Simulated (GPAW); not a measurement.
Runs of GPAW 26.7.0 on TiO2. The structure is tetragonal, space group P4_2/mnm (No. 136). The conventional cell has a = 4.600 Å, b = 4.600 Å, c = 2.959 Å, α = 90.00°, β = 90.00°, γ = 90.00°. Ti (site symmetry mmm) is surrounded by 6 O at 1.95 to 1.98 Å. Around O (site symmetry m2m) lie 3 Ti at 1.95 to 1.98 Å. The cell is a database's computed one.

```csv
task,level,potentials or basis,cell,band path,band points,optimizer,fmax,max steps,gap on the mesh (eV),pressure (GPa),relaxed volume (Å³/atom),largest force (eV/Å)
band structure,mBEEF,"GPAW PAW data sets (gpaw-data 1.2.1), pw",as given,"GXMGZRAZ,XR,MA",100,-,-,-,2.29,1.2,-,(a)
band structure,SOGGA,"PAW data sets generated in the run's folder for this functional, pw",as given,"GXMGZRAZ,XR,MA",60,-,-,-,1.83,(b),-,0.03
relaxation of cell and atoms,r2SCAN+D3(BJ),"GPAW PAW data sets (gpaw-data 1.2.1), pw",relaxed,-,-,BFGS,0.05 eV/Å,60,2.23,-0.2,10.39,0.03
relaxation of cell and atoms,BLYP+D4,"PAW data sets generated in the run's folder for this functional, pw",relaxed,-,-,BFGS,0.02 eV/Å,60,1.84,0.0,(c),0.01
```

Alike in all rows: no spin polarisation; k mesh 4 × 4 × 6; cutoff (eV) 800; smearing fermi-dirac 0.05 eV.

Task: Estimate the missing entries.

Result: (a) 0.10; (b) -1.8; (c) 10.56.

Caveats: the PAW data sets were made with another functional, which shifts forces and pressure a little (some runs); the real-space grid changes only in steps as the cell moves (some runs).

A k mesh can miss the band edges.

Runs at the PBE level aren't shown here.

Wall-clock times with 6 atoms in the input: SOGGA band structure, 2.7 min; BLYP+D4 cell relaxation, 3.2 min; mBEEF band structure, 8.9 min; r2SCAN+D3(BJ) cell relaxation, 11 min. They ran on one thread of Arm Neoverse V1 or Arm Neoverse V2. This isn't a like-for-like benchmark. The hosts were shared, so the times are rough.
